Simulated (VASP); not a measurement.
The system is LaAgSb2.

```
La Ag Sb
1.0
     4.40346    0.00000    0.00000
     0.00000    4.40346    0.00000
     0.00000    0.00000   11.06682
La Ag Sb
2 2 4
Direct
  0.00000 0.50000 0.26299
  0.50000 0.00000 0.73701
  0.00000 0.00000 0.00000
  0.50000 0.50000 0.00000
  0.00000 0.50000 0.83331
  0.50000 0.00000 0.16669
  0.00000 0.00000 0.50000
  0.50000 0.50000 0.50000
```

The cell is a database's computed one.

```yaml
Program: VASP 6.6.1
Task: relaxation of cell and atoms
Functional: PBEsol
Potentials_or_basis: VASP PAW PBE potentials, release 64 (La, Ag, Sb)
Cutoff: 600 eV
k_mesh: 8 × 8 × 4
Occupations: methfessel-paxton, width 0.1 eV
Spin: no spin polarisation
```

At the start: pressure -2.9 GPa; volume 26.82 Å³/atom.

Question: How do energy, volume and symmetry change on relaxing?

Answer: Over 9 steps the energy falls by 14.3 meV/atom and the volume is 25.54 Å³/atom (-4.8 %); space group P4/nmm (No. 129, to 0.05 Å).

The path:
```tsv
step	energy change (eV)	largest force (eV/Å)	pressure (GPa)	volume (Å³)
1	0.0000	0.1946	-2.92	214.59
2	-0.0536	0.2928	2.26	199.76
3	-0.0900	0.1795	0.08	205.31
4	-0.1006	0.1548	0.06	205.01
5	-0.1126	0.0853	0.05	204.17
6	-0.1140	0.0148	-0.06	204.48
7	-0.1140	0.0084	-0.08	204.51
8	-0.1139	0.0077	0.11	204.00
9	-0.1141	0.0024	0.01	204.30
```

Final structure:
```yaml
crystal:
  lattice:
    - [4.37138, 0.00000, 0.00000]
    - [0.00000, 4.37138, 0.00000]
    - [0.00000, 0.00000, 10.69141]
  atoms:
    - { symbol: La, position: [0.00000, 0.50000, 0.25875] }
    - { symbol: La, position: [0.50000, 0.00000, 0.74125] }
    - { symbol: Ag, position: [0.00000, 0.00000, 0.00000] }
    - { symbol: Ag, position: [0.50000, 0.50000, 0.00000] }
    - { symbol: Sb, position: [0.00000, 0.50000, 0.82992] }
    - { symbol: Sb, position: [0.50000, 0.00000, 0.17008] }
    - { symbol: Sb, position: [0.00000, 0.00000, 0.50000] }
    - { symbol: Sb, position: [0.50000, 0.50000, 0.50000] }
```

Caveat: the PAW data sets were made with another functional, which shifts forces and pressure a little.

Timing: the PBEsol cell relaxation behind this (8 atoms in its input) took 17 min of wall time on 2 MPI ranks of AMD EPYC 9R14 (Zen 4). The command was `mpirun -np 2 vasp_std > vasp.out`. The host was shared with other jobs, which can slow a run.
